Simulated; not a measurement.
## ³⁹K nuclear quadrupole resonance in K3YF6

Cell: a Materials Project structure (computed, not necessarily an observed phase).

```
CELL_PARAMETERS angstrom
6.28234 0.00000 0.00000
0.00000 6.56705 0.00000
-6.05449 0.00000 8.91852
ATOMIC_POSITIONS crystal
K 0.27630 0.05632 0.75685
K 0.72370 0.55632 0.74315
K 0.72370 0.94368 0.24315
K 0.27630 0.44368 0.25685
K 0.50000 0.00000 0.50000
K 0.50000 0.50000 0.00000
Y 0.00000 0.50000 0.50000
Y 0.00000 0.00000 0.00000
F 0.10557 0.06336 0.22588
F 0.89443 0.56336 0.27412
F 0.89443 0.93664 0.77412
F 0.10557 0.43664 0.72588
F 0.75203 0.26819 0.92350
F 0.24797 0.76819 0.57650
F 0.24797 0.73181 0.07650
F 0.75203 0.23181 0.42350
F 0.66955 0.67755 0.45012
F 0.33045 0.17755 0.04988
F 0.33045 0.32245 0.54988
F 0.66955 0.82245 0.95012
```

Atoms are numbered from 1 in the order listed; like atoms form one site, named after its first atom.

The numbers come from a DFT calculation (r2SCAN, plane waves and PAW, scalar-relativistic, 500 eV cutoff, Γ-centred 5×4×3 k-points, Fermi–Dirac smearing 0.02 eV).

³⁹K: I = 3/2, Q = 60.30 mb (year-2017 value). Static lattice, zero field.

Sites with a gradient: K1 (atoms 1, 2, 3, 4; 7 F at 2.63–3.09 Å; also 1 F at 3.43 Å); K5 (atoms 5, 6; 6 F at 2.56–2.64 Å).

(1) The simulated spectrum has lines at 0.984, 1.30 MHz. Sort them into the sets that belong together, and say which site each set most likely comes from.

Results:

(1) For I = 3/2 there is one line, ν = (|C_Q|/2)(1 + η²/3)^½. K1: 1.30 MHz (|C_Q| = 2.30 MHz, η = 0.92). K5: 0.984 MHz (|C_Q| = 1.96 MHz, η = 0.14).

The sites follow from the calculation. Like point charges on the first shell alone (each adding as 1/d³) would put K5 above K1: the covalent part of each bond and the atoms beyond the first shell count as well.

The run took 2.9 min of wall time (2.9 min of CPU time) and 1.7 GiB at its peak, on 1 thread of Arm Neoverse V1 (aarch64; 8 cores open to the job, memory cap 2.5 GiB, no GPU), a shared host with a load of 0.5 a core.
